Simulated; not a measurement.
NiPt₃ (space group Pm-3m) relaxed with several functionals (plane waves to 420 eV, scalar-relativistic PAW, no spin-orbit coupling, symmetry kept). The database cell has 14.32 Å³/atom; its temperature or method isn't stated, so the comparison with it is no error of the functional. Collinear spin.

```tsv
functional	conventional cell	V (Å³/atom)	against the database cell (%)	gap on mesh (eV)	largest moment (μB)
PBE	a = 3.877 Å, b = 3.877 Å, c = 3.877 Å, α = 90.00°, β = 90.00°, γ = 90.00°	14.57	1.7	0.00	0.70
LDA	a = 3.797 Å, b = 3.797 Å, c = 3.797 Å, α = 90.00°, β = 90.00°, γ = 90.00°	13.68	-4.5	0.00	0.58
PBE+D3(BJ)	a = 3.836 Å, b = 3.836 Å, c = 3.836 Å, α = 90.00°, β = 90.00°, γ = 90.00°	14.12	-1.4	0.00	0.66
```

Cost: 3 of the runs behind this (inputs of 4 atoms) needed 70 s to 2.9 min of wall time each, on 1 to 2 threads of Arm Neoverse V1 or Arm Neoverse V2. The hosts were shared, and the program was a development build.
